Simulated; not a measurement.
Runs of the program on TaWC2. The structure is trigonal, space group R-3m (No. 166). The conventional cell has a = 3.144 Å, b = 3.144 Å, c = 15.305 Å, α = 90.00°, β = 90.00°, γ = 120.00°. Around W (site symmetry -3m) lie 6 C at 2.21 Å. Ta (site symmetry -3m) is surrounded by 6 C at 2.23 Å. C (site symmetry 3m) is surrounded by 3 W at 2.21 Å and 3 Ta at 2.23 Å. The cell comes from a database or a generator and needn't be the stable form of this composition.

```csv
task,level,spin,cell,points for each segment of the path,gap on the mesh (eV),pressure (GPa),largest force (eV/Å)
band structure,PBE,off,as given,14,none,-2.5,0.03
single point,PBE,off,as given,-,none,-2.5,0.03
single point,PBE,off,strained by -4 %,-,none,12.8,0.05
band structure,LDA,off,as given,14,none,(a),0.06
band structure,LDA,"SOC, no magnetisation",as given,14,none,-16.8,0.05
```

Alike in all rows: potentials or basis built-in PAW; k mesh 7 × 7 × 7; cutoff (eV) 420; smearing fermi-dirac 0.05 eV.

Task: Estimate the missing entries.

Result: (a) -16.6.

Caveats: spin-orbit coupling is left out, which moves the levels of the heavy elements (some runs); the PAW data sets come from PBE, with cores solved anew for the run's functional, which leaves a small shift of forces and pressure (some runs).

A k mesh can miss the band edges, and rows without SOC leave out spin-orbit coupling on Ta, W.

A gap of «none» marks a metal or a gap under the smearing width.

Wall time of the runs with 4 atoms in the input: PBE single point (2 runs), 1.9 to 3.9 s each; PBE band structure, 3.5 s; LDA band structure, 4.8 s; LDA band structure with spin-orbit coupling, 38 s. They ran on 2 threads of Arm Neoverse V1. Each time covers all that its run computed. The hosts were shared with other jobs. The program was a development build.
